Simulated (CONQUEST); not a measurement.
The system is LiF (Griceite).

```
F Li
1.0
     2.84823    0.00000    0.00000
     0.00000    2.84823    0.00000
     0.00000    0.00000    4.02800
F Li
2 2
Cartesian
  0.0000 0.0000 2.0140
  1.4241 1.4241 0.0000
  0.0000 0.0000 0.0000
  1.4241 1.4241 2.0140
```

```yaml
Program: CONQUEST 1.3
Task: single point
Functional: PBE
Potentials_or_basis: PseudoDojo NC PBE, DZP, grid cutoff 150 Ha
k_mesh: 9 × 9 × 7
Occupations: fermi-dirac, width 0.05 eV
Spin: no spin polarisation
```

On this cell: pressure 3.1 GPa; largest force zero by symmetry; band gap on the k mesh 9.05 eV.

The same run follows on a disturbed copy (atoms moved at random, drawn with an rms of 0.05 Å):

```
F Li
1.0
     2.84823    0.00000    0.00000
     0.00000    2.84823    0.00000
     0.00000    0.00000    4.02800
F Li
2 2
Direct
  0.01749 0.01741 0.49728
  0.51749 0.51741 0.99728
  0.01536 0.00541 0.00476
  0.51536 0.50541 0.50476
```

What does the disturbed cell give?

The energy moves by +1.0 meV/atom; pressure 3.1 GPa; largest force 0.107 eV/Å; band gap on the k mesh 9.05 eV.

Forces on the atoms (eV/Å):
```
F   -0.019 -0.079  0.069
F   -0.019 -0.079  0.069
Li   0.014  0.075 -0.066
Li   0.014  0.075 -0.066
```

The forces don't sum to zero, so they hold noise of the program's grid.

Caveats: the box holds several primitive cells, so bands are folded and the points are those of the box's own zone; an odd mesh through Γ misses points on the zone boundary, where band edges often lie; the basis of atomic orbitals isn't converged, which shifts pressures, moduli and gaps; the run breaks the cell's symmetry a little (some runs).

Timing: of two timed runs behind this (PBE single point), the shorter took 1.9 min of wall time and the longer 2.4 min, on one thread of Intel Xeon 6975P-C (Granite Rapids). Launch command: `Conquest`. The hosts were shared with other jobs.
